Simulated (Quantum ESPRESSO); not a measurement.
# GaAs (F-43m) in Quantum ESPRESSO: notebook

One crystal, GaAs, is run at these levels: PBE, BLYP; tasks: energy-loss spectrum, Berry-phase polarisation.

Everything below comes from runs of Quantum ESPRESSO 7.5. Logs are shortened: lines on timing, memory, paths and dates and some standing lists are left out, and cuts for length are marked.

**1. The structure**

It takes space group F-43m (No. 216, cubic). The conventional cell has a = 5.654 Å, b = 5.654 Å, c = 5.654 Å, α = 90.00°, β = 90.00°, γ = 90.00°. Around As (site symmetry -43m) lie 4 Ga at 2.45 Å. Ga (site symmetry -43m) has 4 As at 2.45 Å as nearest neighbours.

**2. Energy-loss spectrum, PBE**

pw.in

```
&CONTROL
  calculation = 'scf'
  prefix = 'pwscf'
  outdir = './tmp'
  pseudo_dir = './pseudo'
  tprnfor = .true.
  tstress = .true.
  disk_io = 'low'
/
&SYSTEM
  ibrav = 0
  nat = 2
  ntyp = 2
  ecutwfc = 88
  nbnd = 15
  occupations = 'smearing'
  smearing = 'fd'
  degauss = 0.00367493
/
&ELECTRONS
  conv_thr = 4d-10
  electron_maxstep = 120
  mixing_beta = 0.5
/
ATOMIC_SPECIES
As    74.9216 As_ONCV_PBE-1.2.upf
Ga    69.7230 Ga_ONCV_PBE-1.2.upf
CELL_PARAMETERS bohr
   0.0000000000    5.3419722954    5.3419722954
   5.3419722954    0.0000000000    5.3419722954
   5.3419722954    5.3419722954    0.0000000000
ATOMIC_POSITIONS bohr
As     8.0129584431    8.0129584431    8.0129584431
Ga     0.0000000000    0.0000000000    0.0000000000
K_POINTS automatic
4 4 4 1 1 1
```

gamma.in

```
&CONTROL
  calculation = 'bands'
  prefix = 'pwscf'
  outdir = './tmp'
  pseudo_dir = './pseudo'
  disk_io = 'low'
  verbosity = 'high'
/
&SYSTEM
  ibrav = 0
  nat = 2
  ntyp = 2
  ecutwfc = 88
  nbnd = 15
  occupations = 'smearing'
  smearing = 'fd'
  degauss = 0.00367493
/
&ELECTRONS
  conv_thr = 1d-08
  electron_maxstep = 120
  mixing_beta = 0.5
  diago_full_acc = .true.
  startingwfc = 'random'
/
ATOMIC_SPECIES
As    74.9216 As_ONCV_PBE-1.2.upf
Ga    69.7230 Ga_ONCV_PBE-1.2.upf
CELL_PARAMETERS bohr
   0.0000000000    5.3419722954    5.3419722954
   5.3419722954    0.0000000000    5.3419722954
   5.3419722954    5.3419722954    0.0000000000
ATOMIC_POSITIONS bohr
As     8.0129584431    8.0129584431    8.0129584431
Ga     0.0000000000    0.0000000000    0.0000000000
K_POINTS crystal
1
0.0 0.0 0.0 1
```

scf2.in

```
&CONTROL
  calculation = 'scf'
  prefix = 'pwscf'
  outdir = './tmp'
  pseudo_dir = './pseudo'
  tprnfor = .true.
  tstress = .true.
  disk_io = 'low'
/
&SYSTEM
  ibrav = 0
  nat = 2
  ntyp = 2
  ecutwfc = 88
  nbnd = 15
  occupations = 'fixed'
/
&ELECTRONS
  conv_thr = 1d-11
  electron_maxstep = 120
  mixing_beta = 0.5
  startingpot = 'file'
/
ATOMIC_SPECIES
As    74.9216 As_ONCV_PBE-1.2.upf
Ga    69.7230 Ga_ONCV_PBE-1.2.upf
CELL_PARAMETERS bohr
   0.0000000000    5.3419722954    5.3419722954
   5.3419722954    0.0000000000    5.3419722954
   5.3419722954    5.3419722954    0.0000000000
ATOMIC_POSITIONS bohr
As     8.0129584431    8.0129584431    8.0129584431
Ga     0.0000000000    0.0000000000    0.0000000000
K_POINTS automatic
4 4 4 1 1 1
```

eels.in

```
&LR_INPUT
  prefix = 'pwscf'
  outdir = './tmp'
  restart_step = 5000
  restart = .false.
/
&LR_CONTROL
  calculator = 'lanczos'
  approximation = 'RPA_with_CLFE'
  q1 = 0.2938781203
  q2 = 0.2938781203
  q3 = 0.2938781203
  itermax = 600
/
```

spectrum.in

```
&LR_INPUT
  prefix = 'pwscf'
  outdir = './tmp'
  eels = .true.
  itermax0 = 600
  itermax = 20000
  extrapolation = 'osc'
  epsil = 0.02
  units = 1
  start = 0
  end = 40
  increment = 0.2
/
```

spectrum_short.in

```
&LR_INPUT
  prefix = 'pwscf'
  outdir = './tmp'
  eels = .true.
  itermax0 = 400
  itermax = 20000
  extrapolation = 'osc'
  epsil = 0.02
  units = 1
  start = 0
  end = 40
  increment = 0.2
/
```

Potentials or basis: SG15 PBE 1.2.

Command:

```sh
OMP_NUM_THREADS=1 pw.x -in pw.in > pw.out
OMP_NUM_THREADS=1 pw.x -in gamma.in > gamma.out
OMP_NUM_THREADS=1 pw.x -in scf2.in > scf2.out
OMP_NUM_THREADS=1 turbo_eels.x -in eels.in > eels.out
OMP_NUM_THREADS=1 turbo_spectrum.x -in spectrum.in > spectrum.out
OMP_NUM_THREADS=1 turbo_spectrum.x -in spectrum_short.in > spectrum_short.out
```

pw.out:

```text
This program is part of the open-source Quantum ESPRESSO suite
     for quantum simulation of materials; please cite
         "P. Giannozzi et al., J. Phys.:Condens. Matter 21 395502 (2009);
         "P. Giannozzi et al., J. Phys.:Condens. Matter 29 465901 (2017);
         "P. Giannozzi et al., J. Chem. Phys. 152 154105 (2020);
     in publications or presentations arising from this work. More details at

     Message from routine setup:
     using ibrav=0 with symmetry is DISCOURAGED, use correct ibrav instead

     G-vector sticks info
     --------------------
     sticks:   dense  smooth     PW     G-vecs:    dense   smooth      PW
     Sum        1393    1393    397                34015    34015    5209

     Using Slab Decomposition

     bravais-lattice index     =            0
     lattice parameter (alat)  =       7.5547  a.u.
     unit-cell volume          =     304.8842 (a.u.)^3
     number of atoms/cell      =            2
     number of atomic types    =            2
     number of electrons       =        18.00
     number of Kohn-Sham states=           15
     kinetic-energy cutoff     =      88.0000  Ry
     charge density cutoff     =     352.0000  Ry
     scf convergence threshold =      4.0E-10
     mixing beta               =       0.5000
     number of iterations used =            8  plain     mixing
     Exchange-correlation= PBE
                           (   1   4   3   4   0   0   0)

     celldm(1)=   7.554690  celldm(2)=   0.000000  celldm(3)=   0.000000
     celldm(4)=   0.000000  celldm(5)=   0.000000  celldm(6)=   0.000000

     crystal axes: (cart. coord. in units of alat)
               a(1) = (   0.000000   0.707107   0.707107 )
               a(2) = (   0.707107   0.000000   0.707107 )
               a(3) = (   0.707107   0.707107   0.000000 )

     reciprocal axes: (cart. coord. in units 2 pi/alat)
               b(1) = ( -0.707107  0.707107  0.707107 )
               b(2) = (  0.707107 -0.707107  0.707107 )
               b(3) = (  0.707107  0.707107 -0.707107 )

     PseudoPot. # 1 for As read from file:
     As_ONCV_PBE-1.2.upf
     Pseudo is Norm-conserving, Zval =  5.0
     Generated using ONCVPSP code by D. R. Hamann
     Using radial grid of  602 points,  6 beta functions with:
                l(1) =   0
                l(2) =   0
                l(3) =   1
                l(4) =   1
                l(5) =   2
                l(6) =   2

     PseudoPot. # 2 for Ga read from file:
     Ga_ONCV_PBE-1.2.upf
     Pseudo is Norm-conserving, Zval = 13.0
     Generated using ONCVPSP code by D. R. Hamann
     Using radial grid of  602 points,  6 beta functions with:
                l(1) =   0
                l(2) =   0
                l(3) =   1
                l(4) =   1
                l(5) =   2
                l(6) =   2

     atomic species   valence    mass     pseudopotential
     As                5.00    74.92160     As( 1.00)
     Ga               13.00    69.72300     Ga( 1.00)

     24 Sym. Ops. (no inversion) found

   Cartesian axes

     site n.     atom                  positions (alat units)
         1        As     tau(   1) = (   1.0606602   1.0606602   1.0606602  )
         2        Ga     tau(   2) = (   0.0000000   0.0000000   0.0000000  )

     number of k points=    10  Fermi-Dirac smearing, width (Ry)=  0.0037
                       cart. coord. in units 2pi/alat
        k(    1) = (   0.0883883   0.0883883   0.0883883), wk =   0.0625000
        k(    2) = (   0.2651650   0.2651650  -0.0883883), wk =   0.1875000
        k(    3) = (  -0.2651650  -0.2651650   0.4419417), wk =   0.1875000
        k(    4) = (  -0.0883883  -0.0883883   0.2651650), wk =   0.1875000
        k(    5) = (   0.4419417   0.0883883   0.0883883), wk =   0.1875000
        k(    6) = (  -0.0883883  -0.4419417   0.6187184), wk =   0.3750000
        k(    7) = (   0.0883883  -0.2651650   0.4419417), wk =   0.3750000
        k(    8) = (  -0.6187184   0.0883883   0.0883883), wk =   0.1875000
        k(    9) = (   0.2651650   0.2651650   0.2651650), wk =   0.0625000
        k(   10) = (  -0.2651650  -0.2651650   0.7954951), wk =   0.1875000

     Dense  grid:    34015 G-vectors     FFT dimensions: (  45,  45,  45)

     Initial potential from superposition of free atoms

     starting charge      17.8922, renormalised to      18.0000
     Starting wfcs are random

     Self-consistent Calculation

     iteration #  1     ecut=    88.00 Ry     beta= 0.50
     Davidson diagonalization with overlap
     ethr =  1.00E-02,  avg # of iterations = 11.4

     Threshold (ethr) on eigenvalues was too large:
     Diagonalizing with lowered threshold

     Davidson diagonalization with overlap
     ethr =  4.69E-04,  avg # of iterations =  2.3

     total energy              =    -144.01184821 Ry
     estimated scf accuracy    <       0.07391284 Ry

     iteration #  2     ecut=    88.00 Ry     beta= 0.50
     Davidson diagonalization with overlap
     ethr =  4.11E-04,  avg # of iterations =  2.0

     total energy              =    -144.02695550 Ry
     estimated scf accuracy    <       0.00597812 Ry

     iteration #  3     ecut=    88.00 Ry     beta= 0.50
     Davidson diagonalization with overlap
     ethr =  3.32E-05,  avg # of iterations =  4.5

     total energy              =    -144.02727223 Ry
     estimated scf accuracy    <       0.00125853 Ry

     iteration #  4     ecut=    88.00 Ry     beta= 0.50
     Davidson diagonalization with overlap
     ethr =  6.99E-06,  avg # of iterations =  2.2

     total energy              =    -144.02731504 Ry
     estimated scf accuracy    <       0.00001392 Ry

     iteration #  5     ecut=    88.00 Ry     beta= 0.50
     Davidson diagonalization with overlap
     ethr =  7.73E-08,  avg # of iterations =  2.8

     total energy              =    -144.02731967 Ry
     estimated scf accuracy    <       0.00000179 Ry

     iteration #  6     ecut=    88.00 Ry     beta= 0.50
     Davidson diagonalization with overlap
     ethr =  9.94E-09,  avg # of iterations =  2.0

     total energy              =    -144.02731996 Ry
     estimated scf accuracy    <       0.00000004 Ry

     iteration #  7     ecut=    88.00 Ry     beta= 0.50
     Davidson diagonalization with overlap
     ethr =  2.34E-10,  avg # of iterations =  2.1

     total energy              =    -144.02731998 Ry
     estimated scf accuracy    <       0.00000001 Ry

     iteration #  8     ecut=    88.00 Ry     beta= 0.50
     Davidson diagonalization with overlap
     ethr =  8.04E-11,  avg # of iterations =  2.0

     End of self-consistent calculation

          k = 0.0884 0.0884 0.0884 (  4270 PWs)   bands (ev):

    -7.6164  -7.5996  -7.5996  -7.5245  -7.5245  -5.3283   5.2414   6.9681
     6.9681   8.7915  11.2886  11.2886  11.4006  15.7422  16.4975

          k = 0.2652 0.2652-0.0884 (  4257 PWs)   bands (ev):

    -7.6612  -7.5874  -7.5854  -7.5264  -7.5220  -4.4567   2.3703   5.1023
     6.4850   9.5114  11.9514  11.9545  13.3310  15.5354  16.9653

          k =-0.2652-0.2652 0.4419 (  4258 PWs)   bands (ev):

    -7.6839  -7.5818  -7.5790  -7.5249  -7.5196  -3.6764   0.7285   5.0095
     5.7590   9.2679  11.5441  12.5142  14.9386  16.8263  18.5526

          k =-0.0884-0.0884 0.2652 (  4248 PWs)   bands (ev):

    -7.6472  -7.5898  -7.5883  -7.5295  -7.5207  -4.8662   3.5754   6.0378
     6.0595   9.7315  10.6397  12.6413  12.7420  15.0769  17.3167

          k = 0.4419 0.0884 0.0884 (  4232 PWs)   bands (ev):

    -7.6844  -7.5730  -7.5711  -7.5384  -7.5161  -4.0398   1.9435   4.7922
     5.1868   9.3173  10.5267  13.6383  14.4085  16.6994  19.0950

          k =-0.0884-0.4419 0.6187 (  4246 PWs)   bands (ev):

    -7.6991  -7.5717  -7.5614  -7.5360  -7.5187  -3.1165   0.6795   3.5461
     4.5546  10.1995  11.9084  13.1041  15.0481  16.6565  19.4241

          k = 0.0884-0.2652 0.4419 (  4254 PWs)   bands (ev):

    -7.6840  -7.5791  -7.5733  -7.5310  -7.5194  -3.7607   1.3198   4.1561
     5.4717  10.2845  11.4007  12.7369  14.1229  16.7387  18.0580

          k =-0.6187 0.0884 0.0884 (  4250 PWs)   bands (ev):

    -7.7070  -7.5609  -7.5579  -7.5449  -7.5135  -3.1701   0.6641   4.0953
     4.7018   8.9066   9.8688  15.6936  16.1877  17.9369  19.7518

          k = 0.2652 0.2652 0.2652 (  4239 PWs)   bands (ev):

    -7.6716  -7.5858  -7.5858  -7.5218  -7.5218  -4.1383   1.3243   6.1876
     6.1876   8.3241  11.8940  11.8940  14.8475  16.1920  17.4300

          k =-0.2652-0.2652 0.7955 (  4259 PWs)   bands (ev):

    -7.6910  -7.5762  -7.5703  -7.5290  -7.5218  -3.3692   0.8123   3.5587
     5.4650   9.6093  12.6548  13.6520  14.5590  15.7719  16.9710

     the Fermi energy is     7.6634 ev

!    total energy              =    -144.02731998 Ry
     estimated scf accuracy    <          2.8E-10 Ry
     smearing contrib. (-TS)   =      -0.00000001 Ry
     internal energy E=F+TS    =    -144.02731997 Ry

     The total energy is F=E-TS. E is the sum of the following terms:
     one-electron contribution =     -82.67298885 Ry
     hartree contribution      =      52.91249294 Ry
     xc contribution           =     -21.25670874 Ry
     ewald contribution        =     -93.01011532 Ry

     convergence has been achieved in   8 iterations

     Forces acting on atoms (cartesian axes, Ry/au):

     atom    1 type  1   force =     0.00000000   -0.00000000    0.00000000
     atom    2 type  2   force =    -0.00000000    0.00000000   -0.00000000

     Total force =     0.000000     Total SCF correction =     0.000000

     Computing stress (Cartesian axis) and pressure

          total   stress  (Ry/bohr**3)                   (kbar)     P=       34.83
   0.00023679  -0.00000000  -0.00000000           34.83       -0.00       -0.00
  -0.00000000   0.00023679   0.00000000           -0.00       34.83        0.00
  -0.00000000   0.00000000   0.00023679           -0.00        0.00       34.83

=------------------------------------------------------------------------------=
   JOB DONE.
=------------------------------------------------------------------------------=
```

It took 24 min on 1 thread of Arm Neoverse V1, shared host; peak memory 0.67 GiB.

What came out:

* Free energy: -1959.5915 eV
* Pressure: 3.5 GPa
* Peak of the energy-loss function: 17.8 eV

Levels at points of the mesh, in eV from the valence-band top:
```tsv
k point	band 7	band 8	band 9	band 10	band 11	band 12
(0.12, 0.12, 0.12)	-1.73	0.00	0.00	1.82	4.32	4.32
```

Energy-loss function at q = [0.46188, 0.46188, 0.46188] (Å⁻¹, cartesian):
| energy (eV) | loss |
| --- | --- |
| 0.0 | 0.000 |
| 1.8 | 0.003 |
| 3.4 | 0.008 |
| 5.2 | 0.083 |
| 7.0 | 0.097 |
| 8.6 | 0.156 |
| 10.4 | 0.306 |
| 12.2 | 0.447 |
| 13.8 | 0.594 |
| 15.6 | 1.074 |
| 17.4 | 1.512 |
| 19.0 | 1.510 |
| 20.8 | 1.403 |
| 22.4 | 0.977 |
| 24.2 | 0.629 |
| 26.0 | 0.475 |
| 27.6 | 0.373 |
| 29.4 | 0.285 |
| 31.2 | 0.230 |
| 32.8 | 0.187 |
| 34.6 | 0.143 |
| 36.4 | 0.118 |
| 38.0 | 0.109 |
| 39.8 | 0.103 |

Caveat: the Lanczos chain is short for so many electrons, so humps in the spectrum may be artefacts.

(Part 1 of 3 ends here.)
